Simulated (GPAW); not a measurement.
Write an ASE script for GPAW 26.7.0 that does the following.

- Task: dielectric tensor
- Functional: PBEsol
- Potentials or basis: PAW data sets generated in the run's folder for this functional
- Cutoff: 600 eV
- Basis: pw
- k mesh: 7 × 7 × 7
- Occupations: fermi-dirac, width 0.001 eV
- Spin: no spin polarisation
- Response ecut: 80 eV
- Maxiter: 150
- Response k mesh: 13 × 13 × 13
- Response bands: 39
- Kernels: ["RPA", "LR0.2", "ALDA"]
- Coarser k mesh: 10 × 10 × 10

The system is BaC2.

```xyz
3
Lattice="-2.2035 2.2035 3.6345 2.2035 -2.2035 3.6345 2.2035 2.2035 -3.6345" Properties=species:S:1:pos:R:3 pbc="T T T"
Ba    0.0000    0.0000    0.0000
C     0.0000    0.0000    3.0020
C     0.0000    0.0000    4.2670
```

The cell comes from a database or a generator and needn't be the stable form of this composition.

One way to write it, as run:

run.py

```python
import numpy as np
from ase import Atoms
from ase.dft.bandgap import bandgap
from ase.io import write
from gpaw import GPAW, PW, setup_paths
from gpaw.response.df import DielectricFunction

setup_paths.insert(0, '.')

atoms = Atoms(['Ba', 'C', 'C'],
              cell=[[-2.203521, 2.203521, 3.634493],
                    [2.203521, -2.203521, 3.634493],
                    [2.203521, 2.203521, -3.634493]],
              scaled_positions=[[0.0, 0.0, 0.0],
                                [0.412992, 0.412992, 0.0],
                                [0.587008, 0.587008, 0.0]],
              pbc=True)

calc = GPAW(mode=PW(600),
            xc='PBEsol',
            kpts={'size': (7, 7, 7), 'gamma': True},
            occupations={'name': 'fermi-dirac', 'width': 0.001},
            nbands=19,
            convergence={'density': 1e-06},
            maxiter=150,
            txt='gpaw.txt')
atoms.calc = calc
energy = atoms.get_potential_energy()
calc.write('gs.gpw')
write('result.traj', atoms)
print(f'Energy: {energy:.6f} eV')
print('Fermi level:', round(calc.get_fermi_level(), 4), 'eV')
print(f'Gap: {bandgap(calc)[0]:.4f} eV, direct: {bandgap(calc, direct=True)[0]:.4f} eV')

for size in [(10, 10, 10), (13, 13, 13)]:
    name = 'x'.join(str(n) for n in size)
    dense = calc.fixed_density(kpts={'size': size, 'gamma': True},
                               nbands=45, convergence={'bands': 39, 'eigenstates': 1e-7},
                               update_fermi_level=True, txt=f'dense-{name}.txt')
    dense.write(f'{name}.gpw', mode='all')
    df = DielectricFunction(f'{name}.gpw', frequencies=np.array([0.0]), hilbert=False, eta=0.001,
                            ecut=80, nbands=39, intraband=False, txt=f'df-{name}.txt')
    for xc in ['RPA', 'LR0.2', 'ALDA']:
        for direction in ['x', 'y', 'z', [0, 1, 1], [1, 0, 1], [1, 1, 0]]:
            e0, e = df.get_macroscopic_dielectric_constant(xc=xc, direction=direction)
            print(f'{name} {xc} {direction}: {e0:.4f} without, {e:.4f} with local fields')
```

Potentials or basis: PAW data sets generated in the run's folder for this functional, pw.

Launch:

```console
$ gpaw-setup -f PBEsol Ba C
$ OMP_NUM_THREADS=1 python run.py
```

It gave:

- Band gap on the k mesh: 1.58 eV, indirect (least direct gap 2.32 eV)
- Electronic dielectric tensor (diagonal): 3.15, 3.15, 3.67

Caveat: the long-wavelength limit can be off by a per cent or two; spin-orbit coupling is left out, which moves the levels of the heavy elements; an odd mesh through Γ misses points on the zone boundary, where band edges often lie.

It took 7.4 min on 1 thread of Intel(R) Xeon(R) 6975P-C (Granite Rapids), on a shared host, peak memory 2.1 GiB.
